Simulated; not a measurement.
Calculated Ge-73 NMR of the central transition for GeS2

Cell: an entry of the Crystallography Open Database (COD), ions relaxed with PBE at fixed cell.

Space group Fdd2 (No. 43); a = 11.6600, b = 22.3400, c = 6.8600 Å.

```
site  Wyckoff  site symmetry       x       y       z
 Ge1       8a            ..2  0.0000  0.0000  0.9940
 Ge3      16b              1  0.6230  0.8611  0.5126
  S7      16b              1  0.5470  0.4246  0.7935
 S11      16b              1  0.6629  0.5186  0.1576
 S15      16b              1  0.5586  0.3718  0.3173
```

One atom of each set is listed; the run and its k-mesh use a cell of 18 atoms with edges of 11.68, 6.76, 12.60 Å.

All values are calculated (DFT, PBE, plane waves and PAW, scalar-relativistic, 420 eV cutoff, Γ-centred 6×6×6 k-points, Fermi–Dirac smearing 0.02 eV), not measured.

Ge-73 has I = 9/2 and Q = -196.0 mb (Pyykkö 2018); at 9.4 T its Larmor frequency is ν₀ = 14.0 MHz. Only the quadrupole interaction is simulated: positions count from each site's isotropic chemical shift, and J coupling is left out, as are shift anisotropy and dipolar coupling, which fast spinning averages.

Task: Simulate the second-order pattern (fast magic-angle spinning, Gaussian broadening 1 kHz) of site Ge1 (4 S at 2.24–2.25 Å).

Result: The calculation gives C_Q = 10.6 MHz and η = 0.04, so ν_Q = 0.441 MHz and the centre of gravity lies at -794 ppm (-11.1 kHz).

offset (kHz), height and a bar:
```
   -28.79          0 
   -27.64          3 #
   -26.49          5 ##
   -25.34          5 ##
   -24.19          6 ##
   -23.04          6 ##
   -21.89          6 ##
   -20.74          6 ##
   -19.59          7 ##
   -18.44         13 ####
   -17.29         72 ######################
   -16.14         64 ###################
   -14.99         47 ##############
   -13.84         41 ############
   -12.70         39 ############
   -11.55         38 ###########
   -10.40         39 ############
    -9.25         40 ############
    -8.10         43 #############
    -6.95         49 ###############
    -5.80         62 ###################
    -4.65        100 ##############################
    -3.50         46 ##############
    -2.35          1
```

The database positions were far from equilibrium, so the relaxed structure may not be the compound's real one.

The run behind this (18 atoms in its input) took 3.2 min (wall time) on 4 threads of Intel Xeon Platinum 8488C (Sapphire Rapids), with a peak memory of 2.6 GiB. Launch command: `dft run input.yaml --threads 4 --pin off --max-ram 8192MiB --backend cpu --events-out ev --progress --plain --runs-dir out`. The host was shared, and the program was a development build.
